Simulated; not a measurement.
# V as a substitutional atom in several crystals

Calculated with a plane-wave PAW code (scalar-relativistic, PAW set soft_2), not measured. Atoms are relaxed in small periodic supercells at the host's cell. Formation energies are those of the neutral defect, with atoms from and to the elements' standard states and no corrections; they are left out where an element with a U changes, an open 4f shell is known to end too high at times, atoms moved far or the cell holds a carrier in a band. Levels (charge-transition levels between lowest states, in eV over the host's valence band top) are given only between neighbouring charges that were both run, relaxed alike and hold no carrier in the host's bands; gaps are mostly too small at this level of theory, and levels shift with them. Distances are those to the atoms of the nearest element, out to 1.25 times the shortest (mean and range); atoms of other elements can lie among them. They are left out where the atom moved off its site or the cell is too small to hold the shell. Moments under 0.05 μB aren't shown.

| host | gap of the host (eV) | method | host atoms | formation energy (eV) | moment on the added atom (μB) | nearest element, host → defect (Å) | levels (eV) | notes |
| --- | --- | --- | --- | --- | --- | --- | --- | --- |
| SiO2 (group 122), on Si | 5.8 | PBEsol | 24 | 2.42 | 0.70 | 4 O: 1.62 → 1.77 | (+1/0) 2.68 | a |
| SiO2 (group 122), on Si | 5.7 | PBE | 24 | 2.09 | 0.71 | 4 O: 1.63 → 1.78 | (+1/0) 2.51 | a |
| HfSiO4 (group 141), on Hf | 5.4 | PBEsol | 36 | 5.72 | 0.88 | 8 O: 2.18 (2.11 to 2.25) → 2.12 (2.10 to 2.15) | – | a |
| HfSiO4 (group 141), on Hf | 5.3 | PBE | 36 | 5.63 | 0.90 | 8 O: 2.21 (2.14 to 2.28) → 2.15 (2.13 to 2.17) | – | a |
| ZrSiO4 (group 141), on Zr | 4.7 | PBEsol | 36 | 5.67 | 0.88 | 8 O: 2.20 (2.13 to 2.26) → 2.13 (2.11 to 2.14) | (+1/0) 0.90 | a |
| ZrSiO4 (group 141), on Zr | 4.6 | PBE | 36 | 5.56 | 0.91 | 8 O: 2.22 (2.15 to 2.28) → 2.15 (2.14 to 2.17) | (+1/0) 0.70 | a |
| HfO2 (group 14), on Hf | 4.0 | PBE | 24 | 4.30 | 0.73 | 7 O: 2.16 (2.05 to 2.27) → 2.15 (1.77 to 2.61) | – | b |
| HfO2 (group 14), on Hf | 4.0 | PBEsol | 24 | 4.44 | 0.75 | 7 O: 2.14 (2.04 to 2.23) → 2.09 (1.82 to 2.36) | – | b |

Notes: a, atoms kept the symmetry of the start, so a distorted state could lie lower; b, one start alone.

Among the PBEsol rows the formation energy rises in the order SiO2 (group 122), on Si (2.42), HfO2 (group 14), on Hf (4.44), ZrSiO4 (group 141), on Zr (5.67), HfSiO4 (group 141), on Hf (5.72).

Caveats: small cells.

Time and hardware: 50 of the runs behind this needed 1 s to 4 min of wall time each (median 23 s), on 8 threads of various AMD EPYC and Arm Neoverse processors. Of these: PBEsol single point (4 runs, 24 to 36 atoms), 1 to 3.8 s each; PBE single point (4 runs, 24 to 36 atoms), 1.4 to 4 s each; PBEsol cell relaxation (4 runs, 6 to 12 atoms), 8.5 to 39 s each; PBEsol relaxation (8 runs, 24 to 36 atoms), 13 to 99 s each; PBE phonon run (4 runs), 30 s to 4 min each; PBEsol phonon run (4 runs), 34 s to 3.4 min each. Launch command: `dft run input.yaml --threads 8 --pin off --max-ram 16384MiB --backend cpu --events-out ev --progress --plain --runs-dir out`. The times give a sense of scale, and aren't a controlled comparison. The machines were shared, so the times are rough. The program was a development build.
